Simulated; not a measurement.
AgB2: enthalpy against pressure

AgB2, P6/mmm, a = 3.006 Å, c = 3.948 Å. The structure is a COD entry; whether it is the stable form wasn't checked. The program: PBEsol, PAW, 420 eV, Γ-centred 18×18×10 mesh on 3 atoms, Gaussian smearing 0.10 eV; no spin polarisation. Cell and atoms are relaxed at each pressure, and no other structure is tried, so the rows at high pressure may lie past a change of phase. y is the enthalpy over the state at zero pressure; there V0 = 10.299 Å³/atom. The pressures are the targets, met within 0.04 GPa.

```
P (GPa) y (eV/atom)
   -3.0      -0.1948
    0.0       0.0000
    3.0       0.1911
    8.0       0.5024
   15.0            ?
   30.0       1.7903
   60.0       3.3959
```

Q: Fit y = c1 P + c2 P² + c3 P³ to the other rows, say what c1 and c2 mean, and predict the missing value.

A: Least squares on the rows shown. y = 0.064203 P − 0.00017515 P² + 8.0688×10⁻⁷ P³. Since dH/dP = V, c1 is V0: 0.064203 eV/GPa × 160.2 = 10.285 Å³ against 10.299; c2 = −V0/(2B0) gives B0 = 183 GPa, where a Birch–Murnaghan fit to the volumes of the same runs (not shown) gives 159 GPa: a cubic over this range folds the higher terms into c2. At P = 15.0 the fit asked for gives 0.9264 eV/atom. The run gave 0.9252 eV/atom, so the fit is 0.0012 eV/atom too high, 0.033 % of the span of the series, against an rms of 0.0003 eV/atom on the fitted rows. With a term in P⁴ added, a fit to the same known rows predicts 0.9250 eV/atom, so most of the miss is curvature that the known rows already hold.

The mesh isn't the same in all rows (18×18×10, 18×18×12).

Cost: 7 of the runs behind this (inputs of 3 atoms) took 21 to 38 s of wall time each (median 25 s), on one thread of Arm Neoverse V1 or Arm Neoverse V2. Of these: PBEsol cell relaxation, 21 s. Launch command of the longest: `dft run input.yaml --threads 1 --pin off --max-ram 2560MiB --backend cpu --events-out ev --progress --plain --runs-dir out`. The hosts were shared, so the times are rough. The program was a development build.
